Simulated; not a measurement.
## ZrGeS: enthalpy against pressure

ZrGeS, P4/nmm, a = 3.637 Å, c = 8.078 Å. The structure is a COD entry; whether it is the stable form wasn't checked. The program: r2SCAN, PAW, 500 eV, Γ-centred 10×10×6 mesh on 6 atoms, Gaussian smearing 0.10 eV; no spin polarisation. Cell and atoms are relaxed at each pressure, and no other structure is tried, so the rows at high pressure may lie past a change of phase. y is the enthalpy over the state at zero pressure; there V0 = 17.813 Å³/atom. The pressures are the targets, met within 0.03 GPa.

| P (GPa) | y (eV/atom) |
| --- | --- |
| -3.0 | -0.3377 |
| 0.0 | 0.0000 |
| 3.0 | 0.3298 |
| 8.0 | ? |
| 15.0 | 1.5853 |
| 30.0 | 3.0470 |
| 60.0 | 5.7281 |

Task: Fit y = c1 P + c2 P² + c3 P³ to the other rows, say what c1 and c2 mean, and predict the missing value.

Result: Least squares on the rows shown. y = 0.11082 P − 0.00036217 P² + 1.7729×10⁻⁶ P³. Since dH/dP = V, c1 is V0: 0.11082 eV/GPa × 160.2 = 17.753 Å³ against 17.813; c2 = −V0/(2B0) gives B0 = 153 GPa, where a Birch–Murnaghan fit to the volumes of the same runs (not shown) gives 127 GPa: a cubic over this range folds the higher terms into c2. At P = 8.0 the fit asked for gives 0.8643 eV/atom. The run gave 0.8642 eV/atom, so the fit is 0.0001 eV/atom too high, within the rms miss on the fitted rows (0.0011 eV/atom).

Run times: 7 of the runs behind this (inputs of 6 atoms) took 1.8 to 3 min of wall time each (median 2.6 min), on 1 to 2 threads of Arm Neoverse V1 or virtual AMD Turin (Zen 5). For example: r2SCAN cell relaxation, 2.9 min on 2 threads. The hosts were shared, so the times are rough. The program was a development build.
